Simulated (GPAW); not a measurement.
# TiB2 (P6/mmm) in GPAW: notebook, part 2 of 2

GPAW 26.7.0. The steps go on from the part before.

## (3) Relaxation of cell and atoms, PBEsol, target pressure 20 GPa, at which the enthalpy is minimised

Contents of run.py:

```python
from ase import Atoms
from ase.filters import FrechetCellFilter
from ase.io import write
from ase.optimize import BFGS
from ase.units import GPa
from gpaw import GPAW, PW, setup_paths

setup_paths.insert(0, '.')

atoms = Atoms(['Ti', 'B', 'B'],
              cell=[[3.0292, 0.0, 0.0],
                    [-1.5146, 2.6233641531, 0.0],
                    [0.0, 0.0, 3.2284]],
              scaled_positions=[[0.0, 0.0, 0.0],
                                [0.6666666667, 0.3333333333, 0.5],
                                [0.3333333333, 0.6666666667, 0.5]],
              pbc=True)

calc = GPAW(mode=PW(800),
            xc='PBEsol',
            kpts={'size': (7, 7, 6), 'gamma': True},
            occupations={'name': 'fermi-dirac', 'width': 0.05},
            nbands=20,
            convergence={'density': 1e-05, 'forces': 0.0001},
            maxiter=150,
            txt='gpaw.txt')
atoms.calc = calc
opt = BFGS(FrechetCellFilter(atoms, scalar_pressure=20 * GPa), trajectory='relax.traj', logfile='-')
done = opt.run(fmax=0.02, steps=60)
calc.write('gs.gpw')
write('result.traj', atoms)
print('Converged:', done)
print('Cell:', atoms.cell.cellpar().round(4))
print('Volume:', round(atoms.get_volume(), 4))
print(atoms.get_scaled_positions().round(5))
```

Potentials or basis: PAW data sets generated in the run's folder for this functional, pw.

On the command line:

```bash
> gpaw-setup -f PBEsol B Ti
> OMP_NUM_THREADS=1 python run.py
```

gpaw.txt:

```text
__  _  _
 | _ |_)|_||  |
 |__||  | ||/\| - 26.7.0

Input parameters:
  mode=PW(ecut=800.0),
  convergence={'density': 1e-05, 'forces': 0.0001},
  kpts=MonkhorstPack(size=(7, 7, 6), gamma=True),
  maxiter=150,
  nbands=20,
  occupations=Occupations(name='fermi-dirac', width=0.05),
  xc=XC(name='PBEsol')

Diagonalizing LCAO Hamiltonian
Converting LCAO to pw mode

         B  B

       Ti

Atoms  # Å, Bohr magnetons
|   | symbol |         x |        y |        z |    initial magnetic moments |
|---|--------|-----------|----------|----------|-----------------------------|
| 0 |     Ti |  0.000000 | 0.000000 | 0.000000 | ( 0.0000,  0.0000,  0.0000) |
| 1 |      B |  1.514600 | 0.874455 | 1.614200 | ( 0.0000,  0.0000,  0.0000) |
| 2 |      B | -0.000000 | 1.748909 | 1.614200 | ( 0.0000,  0.0000,  0.0000) |

Unit cell  # Å
| periodic |         x |        y |        z |  lengths |     angles |
|----------|-----------|----------|----------|----------|------------|
|      yes |  3.029200 | 0.000000 | 0.000000 | 3.029200 |  90.000000 |
|      yes | -1.514600 | 2.623364 | 0.000000 | 3.029200 |  90.000000 |
|      yes |  0.000000 | 0.000000 | 3.228400 | 3.228400 | 120.000000 |

Number of symmetries: 24
Symmetry operations  # r_c * U_cc + t_c -> r_c
|    | kind |            matrix            |
|----|------|------------------------------|
|  0 |  σ   |  1, 1, 0,  0,-1, 0,  0, 0, 1 |
|  1 |  C2  |  1, 1, 0,  0,-1, 0,  0, 0,-1 |
|  2 |  C6  |  1, 1, 0, -1, 0, 0,  0, 0, 1 |
|  3 |  S6  |  1, 1, 0, -1, 0, 0,  0, 0,-1 |
|  4 |  E   |  1, 0, 0,  0, 1, 0,  0, 0, 1 |
|  5 |  σ   |  1, 0, 0,  0, 1, 0,  0, 0,-1 |
|  6 |  σ   |  1, 0, 0, -1,-1, 0,  0, 0, 1 |
|  7 |  C2  |  1, 0, 0, -1,-1, 0,  0, 0,-1 |
|  8 |  σ   |  0, 1, 0,  1, 0, 0,  0, 0, 1 |
|  9 |  C2  |  0, 1, 0,  1, 0, 0,  0, 0,-1 |
| 10 |  C3  |  0, 1, 0, -1,-1, 0,  0, 0, 1 |
| 11 |  S3  |  0, 1, 0, -1,-1, 0,  0, 0,-1 |
| 12 |  C6  |  0,-1, 0,  1, 1, 0,  0, 0, 1 |
| 13 |  S6  |  0,-1, 0,  1, 1, 0,  0, 0,-1 |
| 14 |  σ   |  0,-1, 0, -1, 0, 0,  0, 0, 1 |
| 15 |  C2  |  0,-1, 0, -1, 0, 0,  0, 0,-1 |
| 16 |  σ   | -1, 0, 0,  1, 1, 0,  0, 0, 1 |
| 17 |  C2  | -1, 0, 0,  1, 1, 0,  0, 0,-1 |
| 18 |  C2  | -1, 0, 0,  0,-1, 0,  0, 0, 1 |
| 19 |  i   | -1, 0, 0,  0,-1, 0,  0, 0,-1 |
| 20 |  C3  | -1,-1, 0,  1, 0, 0,  0, 0, 1 |
| 21 |  S3  | -1,-1, 0,  1, 0, 0,  0, 0,-1 |
| 22 |  σ   | -1,-1, 0,  0, 1, 0,  0, 0, 1 |
| 23 |  C2  | -1,-1, 0,  0, 1, 0,  0, 0,-1 |
[... 170 lines left out ...]
|          0 |       -45.298 |     2.000 |
|          1 |       -21.780 |     2.000 |
|          2 |       -21.455 |     2.000 |
|          3 |       -21.455 |     2.000 |
|          4 |        -2.095 |     2.000 |
|          5 |         8.781 |     2.000 |
[... 9 lines left out ...]
|         15 |        18.340 |     0.000 |
|         16 |        20.497 |     0.000 |
|        ... |               |           |
|         19 |        35.356 |     0.000 |

No gap
No difference between direct/indirect transitions

Stress tensor  # eV/Ang^3
|        x |        y |        z |
|----------|----------|----------|
| 0.022220 | 0.000000 | 0.000000 |
| 0.000000 | 0.022220 | 0.000000 |
| 0.000000 | 0.000000 | 0.042582 |

Forces  # eV/Ang
|        x |        y |       z |
|----------|----------|---------|
|  0.00000 |  0.00000 | 0.00000 |  # Ti   0
|  0.00000 |  0.00000 | 0.00000 |  # B    1
| -0.00000 | -0.00000 | 0.00000 |  # B    2

Interpolating wave functions to new cell

         B  B

       Ti

Atoms  # Å, Bohr magnetons
|   | symbol |         x |        y |        z |    initial magnetic moments |
|---|--------|-----------|----------|----------|-----------------------------|
| 0 |     Ti |  0.000000 | 0.000000 | 0.000000 | ( 0.0000,  0.0000,  0.0000) |
| 1 |      B |  1.505557 | 0.869234 | 1.603233 | ( 0.0000,  0.0000,  0.0000) |
| 2 |      B | -0.000000 | 1.738468 | 1.603233 | ( 0.0000,  0.0000,  0.0000) |

Unit cell  # Å
| periodic |         x |        y |        z |  lengths |     angles |
|----------|-----------|----------|----------|----------|------------|
|      yes |  3.011115 | 0.000000 | 0.000000 | 3.011115 |  90.000000 |
|      yes | -1.505557 | 2.607702 | 0.000000 | 3.011115 |  90.000000 |
|      yes |  0.000000 | 0.000000 | 3.206465 | 3.206465 | 120.000000 |

Number of symmetries: 24
Symmetry operations  # r_c * U_cc + t_c -> r_c
|    | kind |            matrix            |
|----|------|------------------------------|
|  0 |  σ   |  1, 1, 0,  0,-1, 0,  0, 0, 1 |
|  1 |  C2  |  1, 1, 0,  0,-1, 0,  0, 0,-1 |
|  2 |  C6  |  1, 1, 0, -1, 0, 0,  0, 0, 1 |
|  3 |  S6  |  1, 1, 0, -1, 0, 0,  0, 0,-1 |
|  4 |  E   |  1, 0, 0,  0, 1, 0,  0, 0, 1 |
|  5 |  σ   |  1, 0, 0,  0, 1, 0,  0, 0,-1 |
|  6 |  σ   |  1, 0, 0, -1,-1, 0,  0, 0, 1 |
|  7 |  C2  |  1, 0, 0, -1,-1, 0,  0, 0,-1 |
|  8 |  σ   |  0, 1, 0,  1, 0, 0,  0, 0, 1 |
|  9 |  C2  |  0, 1, 0,  1, 0, 0,  0, 0,-1 |
| 10 |  C3  |  0, 1, 0, -1,-1, 0,  0, 0, 1 |
| 11 |  S3  |  0, 1, 0, -1,-1, 0,  0, 0,-1 |
| 12 |  C6  |  0,-1, 0,  1, 1, 0,  0, 0, 1 |
| 13 |  S6  |  0,-1, 0,  1, 1, 0,  0, 0,-1 |
| 14 |  σ   |  0,-1, 0, -1, 0, 0,  0, 0, 1 |
| 15 |  C2  |  0,-1, 0, -1, 0, 0,  0, 0,-1 |
| 16 |  σ   | -1, 0, 0,  1, 1, 0,  0, 0, 1 |
| 17 |  C2  | -1, 0, 0,  1, 1, 0,  0, 0,-1 |
| 18 |  C2  | -1, 0, 0,  0,-1, 0,  0, 0, 1 |
| 19 |  i   | -1, 0, 0,  0,-1, 0,  0, 0,-1 |
| 20 |  C3  | -1,-1, 0,  1, 0, 0,  0, 0, 1 |
| 21 |  S3  | -1,-1, 0,  1, 0, 0,  0, 0,-1 |
| 22 |  σ   | -1,-1, 0,  0, 1, 0,  0, 0, 1 |
| 23 |  C2  | -1,-1, 0,  0, 1, 0,  0, 0,-1 |
[... 165 lines left out ...]
Fermi level: 11.514
Eigenvalues  # (at kpt = [0.000, 0.000, 0.000])
| band index |      eig [eV] | occ [0-2] |
|------------|---------------|-----------|
|          0 |       -45.013 |     2.000 |
|          1 |       -21.500 |     2.000 |
|          2 |       -21.163 |     2.000 |
|          3 |       -21.163 |     2.000 |
|          4 |        -1.959 |     2.000 |
|          5 |         8.971 |     2.000 |
[... 9 lines left out ...]
|         15 |        18.726 |     0.000 |
|         16 |        20.979 |     0.000 |
|        ... |               |           |
|         19 |        35.985 |     0.000 |

No gap
No difference between direct/indirect transitions

Stress tensor  # eV/Ang^3
|         x |         y |        z |
|-----------|-----------|----------|
| -0.009707 |  0.000000 | 0.000000 |
| -0.000000 | -0.009707 | 0.000000 |
|  0.000000 |  0.000000 | 0.015692 |

Forces  # eV/Ang
|       x |        y |       z |
|---------|----------|---------|
| 0.00000 | -0.00000 | 0.00000 |  # Ti   0
| 0.00000 |  0.00000 | 0.00000 |  # B    1
| 0.00000 | -0.00000 | 0.00000 |  # B    2

Interpolating wave functions to new cell

        B
           B

       Ti

Atoms  # Å, Bohr magnetons
|   | symbol |         x |        y |         z |    initial magnetic moments |
|---|--------|-----------|----------|-----------|-----------------------------|
| 0 |     Ti |  0.000000 | 0.000000 | -0.000000 | ( 0.0000,  0.0000,  0.0000) |
| 1 |      B |  1.472768 | 0.850303 |  1.560729 | ( 0.0000,  0.0000,  0.0000) |
| 2 |      B | -0.000000 | 1.700606 |  1.560729 | ( 0.0000,  0.0000,  0.0000) |

Unit cell  # Å
| periodic |         x |         y |        z |  lengths |     angles |
|----------|-----------|-----------|----------|----------|------------|
|      yes |  2.945536 | -0.000000 | 0.000000 | 2.945536 |  90.000000 |
|      yes | -1.472768 |  2.550909 | 0.000000 | 2.945536 |  90.000000 |
|      yes | -0.000000 | -0.000000 | 3.121457 | 3.121457 | 120.000000 |

Number of symmetries: 24
Symmetry operations  # r_c * U_cc + t_c -> r_c
|    | kind |            matrix            |
|----|------|------------------------------|
|  0 |  σ   |  1, 1, 0,  0,-1, 0,  0, 0, 1 |
|  1 |  C2  |  1, 1, 0,  0,-1, 0,  0, 0,-1 |
|  2 |  C6  |  1, 1, 0, -1, 0, 0,  0, 0, 1 |
|  3 |  S6  |  1, 1, 0, -1, 0, 0,  0, 0,-1 |
|  4 |  E   |  1, 0, 0,  0, 1, 0,  0, 0, 1 |
|  5 |  σ   |  1, 0, 0,  0, 1, 0,  0, 0,-1 |
|  6 |  σ   |  1, 0, 0, -1,-1, 0,  0, 0, 1 |
|  7 |  C2  |  1, 0, 0, -1,-1, 0,  0, 0,-1 |
|  8 |  σ   |  0, 1, 0,  1, 0, 0,  0, 0, 1 |
|  9 |  C2  |  0, 1, 0,  1, 0, 0,  0, 0,-1 |
| 10 |  C3  |  0, 1, 0, -1,-1, 0,  0, 0, 1 |
| 11 |  S3  |  0, 1, 0, -1,-1, 0,  0, 0,-1 |
| 12 |  C6  |  0,-1, 0,  1, 1, 0,  0, 0, 1 |
| 13 |  S6  |  0,-1, 0,  1, 1, 0,  0, 0,-1 |
| 14 |  σ   |  0,-1, 0, -1, 0, 0,  0, 0, 1 |
| 15 |  C2  |  0,-1, 0, -1, 0, 0,  0, 0,-1 |
| 16 |  σ   | -1, 0, 0,  1, 1, 0,  0, 0, 1 |
| 17 |  C2  | -1, 0, 0,  1, 1, 0,  0, 0,-1 |
| 18 |  C2  | -1, 0, 0,  0,-1, 0,  0, 0, 1 |
| 19 |  i   | -1, 0, 0,  0,-1, 0,  0, 0,-1 |
| 20 |  C3  | -1,-1, 0,  1, 0, 0,  0, 0, 1 |
| 21 |  S3  | -1,-1, 0,  1, 0, 0,  0, 0,-1 |
| 22 |  σ   | -1,-1, 0,  0, 1, 0,  0, 0, 1 |
| 23 |  C2  | -1,-1, 0,  0, 1, 0,  0, 0,-1 |
[... 1434 lines left out ...]
|          0 |       -43.949 |     2.000 |
|          1 |       -20.439 |     2.000 |
|          2 |       -20.088 |     2.000 |
|          3 |       -20.088 |     2.000 |
|          4 |        -1.420 |     2.000 |
|          5 |         9.563 |     2.000 |
[... 9 lines left out ...]
|         15 |        19.877 |     0.000 |
|         16 |        22.789 |     0.000 |
|        ... |               |           |
|         19 |        32.718 |     0.000 |

No gap
No difference between direct/indirect transitions

Stress tensor  # eV/Ang^3
|         x |         y |         z |
|-----------|-----------|-----------|
| -0.124387 | -0.000000 |  0.000000 |
| -0.000000 | -0.124387 | -0.000000 |
|  0.000000 | -0.000000 | -0.124762 |

Forces  # eV/Ang
|        x |        y |       z |
|----------|----------|---------|
|  0.00000 |  0.00000 | 0.00000 |  # Ti   0
| -0.00000 | -0.00000 | 0.00000 |  # B    1
| -0.00000 |  0.00000 | 0.00000 |  # B    2

# Writing to gs.gpw (mode='')
```

Wall time 88 s (1 thread of Arm Neoverse V2, shared host); peak memory 0.24 GiB.

Results:

* Free energy: -24.6484 eV
* Relaxed volume: 7.85 Å³/atom
* Relaxed cell: a = 2.962 Å, b = 2.962 Å, c = 3.099 Å, α = 90.00°, β = 90.00°, γ = 120.00°
* Space group after relaxing (to 0.05 Å): P6/mmm (No. 191)
* Energy change on relaxing (the enthalpy is what falls): +30.9 meV/atom
* Ionic steps: 8
* Pressure after relaxing: 19.9 GPa
* Band gap on the k mesh: none (metal or under the smearing width)

Step by step:
```
step  energy change (eV)  largest force (eV/Å)  pressure (GPa)  volume (Å³)
   1              0.0000                0.0000           -4.65        25.66
   2             -0.0056                0.0000            0.20        25.18
   3              0.1096                0.0000           21.86        23.45
   4              0.0940                0.0000           20.17        23.57
   5              0.0863                0.0000           19.34        23.61
   6              0.0840                0.0000           19.03        23.62
   7              0.0895                0.0000           19.59        23.58
   8              0.0928                0.0000           19.95        23.55
```

Final structure:
```xyz
3
Lattice="2.9621 0.0000 0.0000 -1.4811 2.5653 0.0000 0.0000 0.0000 3.0993" Properties=species:S:1:pos:R:3 pbc="T T T"
Ti    0.0000    0.0000    0.0000
B     1.4811    0.8551    1.5496
B     0.0000    1.7102    1.5496
```

Caveat: the real-space grid changes only in steps as the cell moves.

## (4) Relaxation of cell and atoms, PBEsol, target pressure 30 GPa, at which the enthalpy is minimised

run.py, as its differences from that of step 3:

```diff
@@ -27,3 +27,3 @@
 atoms.calc = calc
-opt = BFGS(FrechetCellFilter(atoms, scalar_pressure=20 * GPa), trajectory='relax.traj', logfile='-')
+opt = BFGS(FrechetCellFilter(atoms, scalar_pressure=30 * GPa), trajectory='relax.traj', logfile='-')
 done = opt.run(fmax=0.02, steps=60)
```

On the command line:

```bash
> gpaw-setup -f PBEsol B Ti
> OMP_NUM_THREADS=1 python run.py
```

Run time: 77 s. Hardware: 1 thread of Arm Neoverse V2, shared host; peak memory 0.24 GiB.

Results (log left out):

```
Free energy                                            : -24.5498 eV
Relaxed volume                                         : 7.64 Å³/atom
Relaxed cell                                           : a = 2.938 Å, b = 2.938 Å, c = 3.066 Å, α = 90.00°, β = 90.00°, γ = 120.00°
Space group after relaxing (to 0.05 Å)                 : P6/mmm (No. 191)
Energy change on relaxing (the enthalpy is what falls) : +63.8 meV/atom
Ionic steps                                            : 7
Pressure after relaxing                                : 29.6 GPa
Band gap on the k mesh                                 : none (metal or under the smearing width)
```

The path:
```tsv
step	energy change (eV)	largest force (eV/Å)	pressure (GPa)	volume (Å³)
1	0.0000	0.0000	-4.65	25.66
2	-0.0034	0.0000	2.28	24.99
3	0.2335	0.0000	33.23	22.74
4	0.1955	0.0000	30.07	22.93
5	0.1868	0.0000	29.34	22.96
6	0.1828	0.0000	28.91	22.97
7	0.1915	0.0000	29.60	22.92
```

Final structure:
```
Ti B
1.0
     2.93836    0.00000    0.00000
    -1.46918    2.54469    0.00000
     0.00000    0.00000    3.06570
Ti B
1 2
Direct
  0.00000 0.00000 0.00000
  0.66667 0.33333 0.50000
  0.33333 0.66667 0.50000
```

Levels at points of the mesh, in eV from the Fermi level:
| k point | band 5 | band 6 | band 7 | band 8 | band 9 | band 10 | band 11 | band 12 | band 13 | band 14 |
| --- | --- | --- | --- | --- | --- | --- | --- | --- | --- | --- |
| (0.00, 0.00, 0.00) | -13.93 | -2.90 | -2.90 | -2.28 | -1.96 | 2.38 | 2.38 | 4.50 | 4.50 | 6.22 |
| (0.00, 0.00, 0.50) | -11.53 | -7.94 | -0.51 | -0.51 | -0.24 | -0.24 | 0.60 | 0.60 | 2.34 | 6.87 |

Caveat: the real-space grid changes only in steps as the cell moves.

## (5) The runs side by side

| cell | target pressure | gap on the mesh (eV) | pressure (GPa) |
| --- | --- | --- | --- |
| relaxed to 10 GPa | 10 GPa | none | 9.9 |
| relaxed to 20 GPa | 20 GPa | none | 19.9 |
| relaxed to 30 GPa | 30 GPa | none | 29.6 |

Alike in all rows: task relaxation of cell and atoms; level PBEsol; potentials or basis PAW data sets generated in the run's folder for this functional, pw; no spin polarisation; k mesh 7 × 7 × 6; cutoff (eV) 800; smearing fermi-dirac 0.05 eV.

Caveats: the real-space grid changes only in steps as the cell moves.

Absolute energies hang on the potentials; compare differences alone.
